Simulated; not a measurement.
# TaP (I4_1md): a series of runs

Aim: see how the results for TaP move with the level of theory and the settings. Levels: PBE0, PBEsol0. Tasks: band structure.

Program: an electronic-structure code. These are calculated values, not measurements. Logs are shortened: lines on timing, memory, paths and dates and some standing lists are left out, and cuts for length are marked.

## 1. The crystal as given

Symmetry: I4_1md, No. 109, tetragonal system. The conventional cell has a = 3.325 Å, b = 3.325 Å, c = 11.401 Å, α = 90.00°, β = 90.00°, γ = 90.00°. Ta (site symmetry 2mm) is surrounded by 6 P at 2.53 to 2.54 Å. P (site symmetry 2mm) is surrounded by 6 Ta at 2.53 to 2.54 Å.

The cell is a database's computed one.

## 2. Band structure, PBE0

input.yaml

```yaml
crystal:
  lattice:
    - [-1.6624996, 1.6624996, 5.70069652]
    - [1.6624996, -1.6624996, 5.70069652]
    - [1.6624996, 1.6624996, -5.70069652]
  atoms:
    - { symbol: Ta, position: [0.74958442, 0.74958442, 0.0] }
    - { symbol: Ta, position: [0.49958442, 0.99958442, 0.5] }
    - { symbol: P, position: [0.16641757, 0.16641757, 0.0] }
    - { symbol: P, position: [0.91641757, 0.41641757, 0.5] }
hamiltonian:
  xc: pbe0
  pseudopotentials: { kind: paw }
kpoints:
  mp_grid: { grid: [6, 6, 6] }
  band_path:
    path:
      - [[0.0, 0.0, 0.0], [-0.5, 0.5, 0.0], [-0.5, 0.5, -0.0425243085], [-0.2712621542, 0.2712621542, -0.2712621542], [0.0, 0.0, 0.0], [0.5, 0.5, -0.5], [0.2712621542, 0.7287378458, -0.7287378458], [0.0, 0.5, -0.5], [-0.25, 0.75, -0.25], [0.0425243085, 0.9574756915, -0.5], [0.5, 0.5, -0.5]]
      - [[-0.5, 0.5, 0.0], [-0.25, 0.75, -0.25]]
    npoints: 4
scf:
  occupations: { method: fermi_dirac, width: 0.05 }
  n_extra_bands: 10
output:
  forces: true
  stress: true
  eigenvalues: true
  fatbands: false
```

Potentials or basis: built-in PAW.

On the command line:

```bash
dft run input.yaml --threads 2 --pin off --max-ram 5632MiB --backend cpu --events-out ev --progress --plain --runs-dir out
```

Output:

```text
Warning: output.stress: scf.convergence.dr2_threshold = 1e-7 eV (the SCF's general default) is looser than the 4e-10 eV advised for a printed stress (1e-10 eV for each atom of the cell: 4). What an SCF threshold leaves in a stress goes as its square root, and in the free energy as the threshold itself, and one threshold admits the most on a small cell: of the crystals measured, under no hybrid functional and no lock of the moments, on runs that ended without the residual-converged pass, on stresses that held no estimate of that error, the worst erred by over 100 MPa in a component at 1e-7 eV an atom and by under 5 at 1e-10. Set scf.convergence.dr2_threshold to 4e-10 eV or tighter. The threshold is an SCF's pass mark: one that does not reach it within its budget of iterations ends unconverged, or closes short of it on a stop that the run arms, and scf.convergence.dr2_threshold's page says what that costs each kind of run
Warning: output.stress: scf.exx.energy_threshold = 1e-6 eV is looser than the 4e-8 eV advised for a stress under a hybrid functional (1e-8 eV for each atom of the cell: 4). Every SCF of the exchange loop can meet its threshold on dr2 while the loop round them stops early: no threshold on dr2 bounds what that leaves in the stress. Set scf.exx.energy_threshold to 4e-8 eV or tighter. The threshold is the loop's pass mark: a loop that does not reach it within its budget of cycles ends unconverged, and scf.exx.energy_threshold's page has the law
Warning: RAYON_NUM_THREADS=2 ignored (pool sized by the plan → 2); use --threads N
basis.fft_grid_basis auto: the FFT boxes are laid along the combinations [[1, 0, 1], [0, 1, 1], [0, 0, 1]] of the cell's own vectors, 3.325, 3.325 and 6.167 Å long. The dense box has 24×24×45 points. Along the cell's own vectors, as sized, it would have 45×45×45, 3.52 times as many. Of the 8 symmetry operations that the crystal satisfies within crystal.symmetry.tolerance (time reversal apart; of a slab, those that keep its plane) the dense box along the cell's own vectors carries 8, and the one as laid loses 6 of those. basis.fft_grid_basis: typed keeps the cell's own vectors: state it where this run's energies or levels are differenced outside the engine with another run's, or held beside a run that keeps those vectors.
scf.n_extra_bands = 10 over 18 filled bands (N_el = 36.0): the run solves 28 bands
Engine: dft, x86_64-unknown-linux-gnu
Pseudopotentials: kind: paw
Pseudopotential: Ta, paw, valence charge 13, recommended cutoff 420 eV (normal), Ta.paw
Pseudopotential: P, paw, valence charge 5, recommended cutoff 420 eV (normal), P.paw
Functional definition: PBE0
  parameter a = 0.25
  parameter kappa = 0.804
  parameter beta = 0.06672455060314922
  exchange = (1 - a)*pbe_x(kappa = kappa, mu = beta*pi^2/3) + a*exact_x
  correlation = pbe_c(beta = beta)
Crystal: 4 atoms, lattice volume = 63.025 Å³
Basis set: ecut = 420 eV, 1215 PW (Γ), FFT grids on a1+a3, a2+a3, a3, exchange–correlation on 48×48×90 points (8 copies of the dense FFT grid, shifted against one another)
Bands: 28, of which v1, the nominal top of the filled ones, is band 18 counted from 1 (17 counted from 0)
Symmetry: 8 space group operations
Space group: I41md (ITA 109), of the structure as read, at distance tolerance 4.0e-5 Å
k-points: 30 of 216 (time reversal used)
Non-local potential: Ta, projectors of the file, l = 0: 3, l = 1: 2, l = 2: 2, l = 3: 1
Non-local potential: P, projectors of the file, l = 0: 2, l = 1: 2, l = 2: 2
PAW form: soft (Blöchl's): semilocal exchange-correlation on the pseudo side does not see the compensation charge
PAW frozen core: Ta, regenerated for the run's functional, and the local potential with it (the file was generated under x = pbe(κ = 0.804, μ = 0.2195149727645171), c = pbe(β = 0.06672455060314922))
PAW frozen core: P, regenerated for the run's functional, and the local potential with it (the file was generated under x = pbe(κ = 0.804, μ = 0.2195149727645171), c = pbe(β = 0.06672455060314922))
PAW one-centre angular grid: Ta, 590 points (default); XC on 64 Gauss nodes
PAW one-centre angular grid: P, 110 points (default); XC on 64 Gauss nodes
Initial density: superposition of atomic densities (neutral atoms: chi_scale 0, normalization atom), corrected by the library's trained network
Initial wavefunctions: pseudopotential atomic-orbital guess
Functional: x = pbe(κ = 0.804, μ = 0.2195149727645171), c = pbe(β = 0.06672455060314922), warm-up for x = 0.75 pbe(κ = 0.804, μ = 0.2195149727645171) + 0.25 exact, c = pbe(β = 0.06672455060314922)
SCF iter   1: F=—  HF=-21379.684431 eV  |F-HF|=—  |Δ(HF+E_count)|=         —  Δρ=1.13e-2  dr2=1.00e-1  ethr=1.77e-3  ⟨swp⟩=7.7  Hψ=3625  notcnv=0
preconditioner: auto → none  [insulator: Δε(μ)=0.146 eV  Ē_g=9.294 eV  σ=0.050 eV  W_gap=0.62  n_scr=12 (ndim 8)  ℏωp=20.9 eV  f_vac=0.000  D(μ)=0.53/eV (n_scr^D=2)]
SCF iter   2: F=—  HF=-21379.660601 eV  |F-HF|=—  |Δ(HF+E_count)|=   2.38e-2  Δρ=4.55e-3  dr2=1.32e-2  ethr=2.79e-4  ⟨swp⟩=3.8  Hψ=1912  notcnv=0  defer=8
iter 3 solved again at ethr=4.39e-7 eV; its pass at ethr=3.67e-5 eV (dr2=1.58e-4 eV) is discarded
SCF iter   3: F=—  HF=-21379.658995 eV  |F-HF|=—  |Δ(HF+E_count)|=   1.61e-3  Δρ=7.87e-4  dr2=1.62e-4  ethr=4.39e-7  ⟨swp⟩=3.0  Hψ=3514  notcnv=0  defer=1
SCF iter   4: F=—  HF=-21379.659023 eV  |F-HF|=—  |Δ(HF+E_count)|=   2.70e-5  Δρ=1.82e-4  dr2=2.68e-5  ethr=4.39e-7  ⟨swp⟩=3.0  Hψ=1838  notcnv=0  defer=1
SCF iter   5: F=—  HF=-21379.659016 eV  |F-HF|=—  |Δ(HF+E_count)|=   6.53e-6  Δρ=4.52e-5  dr2=1.41e-6  ethr=7.46e-8  ⟨swp⟩=3.0  Hψ=1542  notcnv=0
SCF iter   6: F=—  HF=-21379.659016 eV  |F-HF|=—  |Δ(HF+E_count)|=   4.21e-7  Δρ=7.10e-6  dr2=1.03e-8  ethr=3.91e-9  ⟨swp⟩=3.0  Hψ=1821  notcnv=0
SCF iter   7: F=-21379.659016 eV  HF=-21379.659016 eV  |F-HF|=3.64e-10  |Δ(HF+E_count)|=   1.05e-8  Δρ=1.44e-6  dr2=8.82e-10  ethr=2.85e-11  ⟨swp⟩=3.0  Hψ=1757  notcnv=0
SCF 1 converged in 7 iterations: F = -21379.659016 eV  dr2 = 8.82e-10
Initial density: handed on by an earlier stage of this run
Initial wavefunctions: those handed on with the density
Functional: x = 0.75 pbe(κ = 0.804, μ = 0.2195149727645171) + 0.25 exact, c = pbe(β = 0.06672455060314922)
Frozen-core exchange: fock
iter 1 solved again at ethr=9.87e-5 eV; its pass at ethr=1.00e-1 eV (dr2=3.55e-2 eV) is discarded
SCF iter   1: F=—  HF=-21377.669826 eV  |F-HF|=—  |Δ(HF+E_count)|=         —  Δρ=6.78e-3  dr2=4.41e-2  ethr=9.87e-5  ⟨swp⟩=4.5  Hψ=4032  notcnv=0
preconditioner: auto → none  [insulator: Δε(μ)=0.406 eV  Ē_g=11.360 eV  σ=0.050 eV  W_gap=0.97  n_scr=12 (ndim 8)  ℏωp=20.9 eV  f_vac=0.000  D(μ)=0.06/eV (n_scr^D=0)]
SCF iter   2: F=—  HF=-21377.652481 eV  |F-HF|=—  |Δ(HF+E_count)|=   1.73e-2  Δρ=2.33e-3  dr2=5.32e-3  ethr=9.87e-5  ⟨swp⟩=3.0  Hψ=2313  notcnv=0
SCF iter   3: F=—  HF=-21377.651117 eV  |F-HF|=—  |Δ(HF+E_count)|=   1.36e-3  Δρ=8.86e-4  dr2=2.01e-3  ethr=1.05e-5  ⟨swp⟩=3.0  Hψ=1674  notcnv=0
SCF iter   4: F=—  HF=-21377.651020 eV  |F-HF|=—  |Δ(HF+E_count)|=   9.76e-5  Δρ=3.67e-4  dr2=5.11e-5  ethr=8.67e-7  ⟨swp⟩=2.1  Hψ=1387  notcnv=0
SCF iter   5: F=—  HF=-21377.651004 eV  |F-HF|=—  |Δ(HF+E_count)|=   1.59e-5  Δρ=6.94e-5  dr2=1.27e-6  ethr=1.42e-7  ⟨swp⟩=3.0  Hψ=1560  notcnv=0
SCF iter   6: F=-21377.651003 eV  HF=-21377.651003 eV  |F-HF|=4.73e-10  |Δ(HF+E_count)|=   2.32e-7  Δρ=9.13e-6  dr2=2.42e-8  ethr=3.52e-9  ⟨swp⟩=3.2  Hψ=2006  notcnv=0
SCF 2 converged in 6 iterations: F = -21377.651003 eV  dr2 = 2.42e-8
  Residual-converged pass: ⟨swp⟩=3.8  Hψ=1993  notcnv=0  max |occ|·‖R‖ = 6.4e-6 eV (tolerance 6.7e-6 eV)  dr2=2.44e-8  dr2_onsite=1.61e-9  max |Δocc| = 1.5e-10
hybrid outer 1: dexx = +1.071e-2 eV, tail = 3.36e-3 eV
Frozen-core exchange: fock
SCF iter   1: F=—  HF=-21377.663546 eV  |F-HF|=—  |Δ(HF+E_count)|=         —  Δρ=8.52e-4  dr2=6.85e-4  ethr=4.67e-5  ⟨swp⟩=3.7  Hψ=1901  notcnv=0
preconditioner: auto → none  [insulator: Δε(μ)=0.525 eV  Ē_g=11.322 eV  σ=0.050 eV  W_gap=0.99  n_scr=12 (ndim 8)  ℏωp=20.9 eV  f_vac=0.000  D(μ)=0.02/eV (n_scr^D=0)]
SCF iter   2: F=—  HF=-21377.663323 eV  |F-HF|=—  |Δ(HF+E_count)|=   2.22e-4  Δρ=1.90e-4  dr2=6.88e-5  ethr=1.68e-6  ⟨swp⟩=3.0  Hψ=1653  notcnv=0
SCF iter   3: F=—  HF=-21377.663683 eV  |F-HF|=—  |Δ(HF+E_count)|=   3.60e-4  Δρ=1.73e-4  dr2=2.07e-5  ethr=2.85e-8  ⟨swp⟩=4.3  Hψ=2244  notcnv=0
SCF iter   4: F=-21377.663677 eV  HF=-21377.663677 eV  |F-HF|=5.53e-8  |Δ(HF+E_count)|=   6.41e-6  Δρ=1.42e-5  dr2=3.17e-6  ethr=2.85e-8  ⟨swp⟩=3.0  Hψ=1618  notcnv=0
SCF 3 stopped early in 4 iterations: F = -21377.663677 eV  dr2 = 3.17e-6
  Residual-converged pass: ⟨swp⟩=4.0  Hψ=2056  notcnv=0  max |occ|·‖R‖ = 6.5e-6 eV (tolerance 6.7e-6 eV)  dr2=3.18e-6  dr2_onsite=1.66e-8  max |Δocc| = 5.6e-11
hybrid outer 2: dexx = +4.208e-4 eV, tail = 9.60e-5 eV, Δε = 9.52e-2 eV (about 4.29e-3 eV left of the loop's levels), ΔF = 1.73e-3 eV/Å (tail 3.41e-3)
Frozen-core exchange: fock
SCF iter   1: F=—  HF=-21377.662500 eV  |F-HF|=—  |Δ(HF+E_count)|=         —  Δρ=5.46e-5  dr2=4.31e-5  ethr=9.19e-8  ⟨swp⟩=5.1  Hψ=2304  notcnv=0
preconditioner: auto → none  [insulator: Δε(μ)=0.527 eV  Ē_g=11.317 eV  σ=0.050 eV  W_gap=0.99  n_scr=12 (ndim 8)  ℏωp=20.9 eV  f_vac=0.000  D(μ)=0.02/eV (n_scr^D=0)]
SCF iter   2: F=—  HF=-21377.662499 eV  |F-HF|=—  |Δ(HF+E_count)|=   4.50e-7  Δρ=2.14e-5  dr2=4.22e-5  ethr=3.09e-9  ⟨swp⟩=3.0  Hψ=1516  notcnv=0
SCF iter   3: F=—  HF=-21377.663680 eV  |F-HF|=—  |Δ(HF+E_count)|=   1.18e-3  Δρ=3.99e-5  dr2=1.20e-6  ethr=3.15e-10  ⟨swp⟩=4.5  Hψ=2560  notcnv=0  defer=1
SCF iter   4: F=—  HF=-21377.663680 eV  |F-HF|=—  |Δ(HF+E_count)|=   3.78e-7  Δρ=5.38e-6  dr2=2.85e-7  ethr=3.15e-10  ⟨swp⟩=3.7  Hψ=1962  notcnv=0
SCF iter   5: F=—  HF=-21377.663683 eV  |F-HF|=—  |Δ(HF+E_count)|=   2.72e-6  Δρ=8.32e-6  dr2=4.50e-8  ethr=1.82e-11  ⟨swp⟩=4.7  Hψ=2689  notcnv=0  defer=1
SCF iter   6: F=—  HF=-21377.663683 eV  |F-HF|=—  |Δ(HF+E_count)|=   1.27e-8  Δρ=8.46e-7  dr2=1.05e-8  ethr=1.82e-11  ⟨swp⟩=3.0  Hψ=1785  notcnv=0
Mixer restart at iter 6: flushing history
SCF iter   7: F=—  HF=-21377.663683 eV  |F-HF|=—  |Δ(HF+E_count)|=   1.04e-7  Δρ=1.88e-6  dr2=2.33e-9  ethr=1.00e-12  ⟨swp⟩=4.7  Hψ=2232  notcnv=0
SCF iter   8: F=—  HF=-21377.663683 eV  |F-HF|=—  |Δ(HF+E_count)|=   1.30e-8  Δρ=8.57e-7  dr2=6.45e-10  ethr=1.00e-12  ⟨swp⟩=3.9  Hψ=1944  notcnv=0
SCF iter   9: F=-21377.663683 eV  HF=-21377.663683 eV  |F-HF|=1.75e-10  |Δ(HF+E_count)|=  7.31e-10  Δρ=5.20e-7  dr2=2.65e-10  ethr=1.00e-12  ⟨swp⟩=3.1  Hψ=1696  notcnv=0
SCF 4 converged in 9 iterations: F = -21377.663683 eV  dr2 = 2.65e-10
  Residual-converged pass: ⟨swp⟩=3.0  Hψ=1784  notcnv=0  max |occ|·‖R‖ = 2.5e-7 eV (tolerance 2.7e-7 eV)  dr2=2.66e-10  dr2_onsite=6.09e-12  max |Δocc| = 8.2e-14
hybrid outer 3: dexx = +1.581e-6 eV, tail = 2.10e-7 eV, Δε = 1.37e-3 eV (about 2.06e-5 eV left of the loop's levels), ΔF = 6.56e-4 eV/Å (tail 1.62e-4)
Frozen-core exchange: fock
SCF iter   1: F=—  HF=-21377.663683 eV  |F-HF|=—  |Δ(HF+E_count)|=         —  Δρ=6.20e-7  dr2=2.65e-10  ethr=2.13e-11  ⟨swp⟩=8.4  Hψ=2486  notcnv=0
preconditioner: auto → none  [insulator: Δε(μ)=0.526 eV  Ē_g=11.318 eV  σ=0.050 eV  W_gap=0.99  n_scr=12 (ndim 8)  ℏωp=20.9 eV  f_vac=0.000  D(μ)=0.02/eV (n_scr^D=0)]
SCF iter   2: F=-21377.663683 eV  HF=-21377.663683 eV  |F-HF|=1.82e-11  |Δ(HF+E_count)|=   6.13e-9  Δρ=2.52e-7  dr2=3.21e-11  ethr=1.00e-12  ⟨swp⟩=3.0  Hψ=1671  notcnv=0
SCF 5 converged in 2 iterations: F = -21377.663683 eV  dr2 = 3.21e-11
  Residual-converged pass: ⟨swp⟩=3.0  Hψ=1730  notcnv=0  max |occ|·‖R‖ = 2.6e-7 eV (tolerance 2.7e-7 eV)  dr2=3.26e-11  dr2_onsite=7.77e-13  max |Δocc| = 2.2e-14
hybrid outer 4: dexx = +4.650e-11 eV, tail = 3.75e-10 eV, Δε = 1.94e-5 eV (about 1.16e-5 eV left of the loop's levels), ΔF = 7.30e-6 eV/Å (tail 5.42e-5)
NSCF: frozen V_eff on 46 k-points
hybrid SCF converged: 4 outer / 21 inner (+7 warm-up), last move |dexx| = 4.65e-11 eV, tail = 3.75e-10 eV
Stability not checked: this state was not tested for a lower state beside it, because the functional holds exact exchange (a hybrid, or Hartree-Fock), whose exchange loop this test does not read (fock_operator; see scf.lower_state_search)
Free energy (F): -21377.663683 eV
Frozen-core exchange: fock
Harris-Foulkes:  -21377.663683 eV  (|F-HF|=1.82e-11)
Internal energy: -21377.663356 eV  (E = F + TS)
E sigma→0 (E₀):  -21377.663519 eV
Entropy (-TS):   -0.000327 eV (-0.082 meV/atom)
Fermi energy:    16.136851 eV
--- Per-component energies (eV) ---
  E_band       = -286.159683
  E_kinetic    = 875.462810
  E_local      = -1393.444663  (includes V_loc(G=0)·N_el)
  E_nonlocal   = 99.352288
  E_hartree    = 491.619534
  E_xc         = -435.498593
  E_vxc        = -413.845071  (∫ρ·V_xc dr)
  E_exx        = -103.552456  (= α·E_x^exact, valence–valence)
  E_paw        = -17953.552975  (= ΣΔE_a)
  E_vpaw       = -229.819386  (= ΣTr[D̂ρ^β])
  E_aug_tail   = 0.000315  (compensation charges beyond the density's cutoff)
  E_ewald      = -2951.171955
  E_core_change = -6.877661  (= ΣΔE_core)
  E_smearing   = -0.000327  (= −TS)
  E_closure    = 0.000000  (closes the sum)
  Σ components = -21377.663683   (vs F -21377.663683, Δ=0.00e0)
--- Forces (eV/Å), atoms counted from 1 ---
  atom   1  Ta    -0.00000000    -0.00000000    -0.02624796
  atom   2  Ta     0.00000000     0.00000000    -0.02624796
  atom   3  P     -0.00000000    -0.00000000     0.02624928
  atom   4  P      0.00000000     0.00000000     0.02624928
  max |Σ_I F_I| component: 2.63e-6 eV/Å
--- Stress (GPa, compression-positive) ---
       -2.487192       0.000000      -0.000000
        0.000000      -2.487192      -0.000000
       -0.000000      -0.000000      -1.900624
  P = ⅓ Tr σ = -2.2917 GPa (-22.917 kbar)
--- Band table (eV; the first three rows and the last of 30) ---
  k-point 0: bands = ["-56.2951", "-56.2746", "-21.6484", "-21.4342", "-21.4342", "-21.2860", "-21.2860", "-21.2344", "0.1098", "3.2189", "7.4728", "11.6658", "12.6462", "12.6462", "12.6899", "13.2599", "13.6482", "13.6482", "17.7517", "18.8117", "19.3402", "19.9190", "20.2355", "20.2355", "21.3267", "21.3267", "22.1413", "23.1031"]
  k-point 1: bands = ["-56.2889", "-56.2711", "-21.6151", "-21.5058", "-21.4878", "-21.3566", "-21.3409", "-21.2321", "0.9879", "3.5190", "8.0463", "10.3746", "11.2503", "11.6117", "11.8322", "13.3372", "14.4627", "14.6488", "16.8198", "16.9112", "19.0514", "20.2689", "21.0114", "21.4115", "21.5554", "22.7594", "24.4749", "24.6993"]
  k-point 2: bands = ["-56.2758", "-56.2652", "-21.6451", "-21.6368", "-21.5090", "-21.4757", "-21.4150", "-21.2635", "2.7704", "3.7190", "8.5369", "8.9080", "10.2575", "10.7290", "10.9659", "12.2416", "14.3261", "14.5808", "17.6561", "19.0445", "19.0980", "20.9693", "21.6745", "21.9054", "22.3662", "23.5287", "23.6000", "24.2933"]
  k-point 29: bands = ["-56.2848", "-56.2848", "-21.4449", "-21.4449", "-21.4449", "-21.4449", "-21.2757", "-21.2757", "1.3340", "1.3340", "10.2207", "10.2207", "12.0931", "12.0931", "12.1014", "12.1014", "14.4323", "14.4323", "18.2342", "18.2342", "19.7194", "19.7194", "20.6142", "20.6142", "21.7214", "21.7214", "23.5864", "23.5864"]
```

Run time: 7.2 min. Hardware: 2 threads of Intel Xeon 6975P-C (Granite Rapids), shared host; peak memory 2.5 GiB.

Results:

- Free energy: -21377.6637 eV
- Pressure: -2.3 GPa
- Largest force: 0.026 eV/Å
- Band gap along the path: none (metal or under the smearing width)

Forces in eV/Å, atoms in the order of the input:
```
Ta   0.000  0.000 -0.026
Ta   0.000  0.000 -0.026
P    0.000  0.000  0.026
P    0.000  0.000  0.026
```

Stress tensor (GPa, compression positive):
```
-2.49  0.00  0.00
 0.00 -2.49  0.00
 0.00  0.00 -1.90
```

Levels at the corners of the path, in eV from the Fermi level:
```csv
point,band 14,band 15,band 16,band 17,band 18,band 19,band 20,band 21,band 22,band 23
Γ,-3.49,-3.45,-2.88,-2.49,-2.49,1.61,2.67,3.20,3.78,4.10
X,-6.52,-4.42,-4.42,-1.92,-1.92,4.31,4.31,4.56,4.56,5.11
Y,-6.46,-4.40,-4.40,-1.94,-1.94,4.02,4.02,4.40,4.40,5.17
S,-4.59,-3.57,-3.51,-2.77,-0.22,-0.02,2.61,3.19,3.81,4.11
Γ,-3.49,-3.45,-2.88,-2.49,-2.49,1.61,2.67,3.20,3.78,4.10
Z,-4.04,-4.04,-4.04,-1.70,-1.70,2.10,2.10,3.58,3.58,4.48
S1,-4.59,-3.57,-3.51,-2.77,-0.22,-0.02,2.61,3.19,3.81,4.11
N,-4.62,-3.54,-3.42,-2.55,-0.77,0.43,2.08,3.24,3.84,4.53
P,-6.45,-4.45,-4.45,-1.92,-1.92,4.31,4.31,4.57,4.57,5.04
Y1,-6.46,-4.40,-4.40,-1.94,-1.94,4.02,4.02,4.40,4.40,5.17
Z,-4.04,-4.04,-4.04,-1.70,-1.70,2.10,2.10,3.58,3.58,4.48
X,-6.52,-4.42,-4.42,-1.92,-1.92,4.31,4.31,4.56,4.56,5.11
P,-6.45,-4.45,-4.45,-1.92,-1.92,4.31,4.31,4.57,4.57,5.04
```

Caveat: the k mesh is coarse (spacing up to 0.45 Å⁻¹), so the values aren't converged, least of all with exact exchange; spin-orbit coupling is left out, which moves the levels of the heavy elements; the PAW data sets come from PBE, with cores solved anew for the run's functional, which leaves a small shift of forces and pressure; the thresholds are loose for stress.

## 3. Band structure, PBEsol0

Edit input.yaml of step 2 so:

```diff
@@ -11,3 +11,3 @@
 hamiltonian:
-  xc: pbe0
+  xc: { exchange: pbesol, correlation: pbesol, exx: { coeff: 0.25 } }
   pseudopotentials: { kind: paw }
```

Potentials or basis: built-in PAW.

On the command line:

```bash
dft run input.yaml --threads 2 --pin off --max-ram 5632MiB --backend cpu --events-out ev --progress --plain --runs-dir out
```

Wall time 33 min (2 threads of AMD EPYC, shared host); peak memory 2.5 GiB.

Results (log left out):

| Item | Value |
| --- | --- |
| Free energy | -21174.1121 eV |
| Pressure | -6.3 GPa |
| Largest force | 0.026 eV/Å |
| Band gap along the path | none (metal or under the smearing width) |

Forces on the atoms (eV/Å):
```
Ta   0.000  0.000 -0.026
Ta   0.000  0.000 -0.026
P    0.000  0.000  0.026
P    0.000  0.000  0.026
```

Stress tensor (GPa, compression positive):
```
-6.54  0.00  0.00
 0.00 -6.54  0.00
 0.00  0.00 -5.73
```

Levels at the corners of the path, in eV from the Fermi level:
| point | band 16 | band 17 | band 18 | band 19 | band 20 | band 21 |
| --- | --- | --- | --- | --- | --- | --- |
| Γ | -2.87 | -2.46 | -2.46 | 1.61 | 2.67 | 3.21 |
| X | -4.39 | -1.90 | -1.90 | 4.31 | 4.31 | 4.55 |
| Y | -4.36 | -1.92 | -1.92 | 4.02 | 4.02 | 4.40 |
| S | -3.49 | -2.75 | -0.20 | -0.03 | 2.61 | 3.19 |
| Γ | -2.87 | -2.46 | -2.46 | 1.61 | 2.67 | 3.21 |
| Z | -4.01 | -1.66 | -1.66 | 2.09 | 2.09 | 3.57 |
| S1 | -3.49 | -2.75 | -0.20 | -0.03 | 2.61 | 3.19 |
| N | -3.39 | -2.55 | -0.75 | 0.43 | 2.08 | 3.24 |
| P | -4.42 | -1.90 | -1.90 | 4.31 | 4.31 | 4.56 |
| Y1 | -4.36 | -1.92 | -1.92 | 4.02 | 4.02 | 4.40 |
| Z | -4.01 | -1.66 | -1.66 | 2.09 | 2.09 | 3.57 |
| X | -4.39 | -1.90 | -1.90 | 4.31 | 4.31 | 4.55 |
| P | -4.42 | -1.90 | -1.90 | 4.31 | 4.31 | 4.56 |

Caveat: the k mesh is coarse (spacing up to 0.45 Å⁻¹), so the values aren't converged, least of all with exact exchange; spin-orbit coupling is left out, which moves the levels of the heavy elements; the PAW data sets come from PBE, with cores solved anew for the run's functional, which leaves a small shift of forces and pressure; the thresholds are loose for stress.
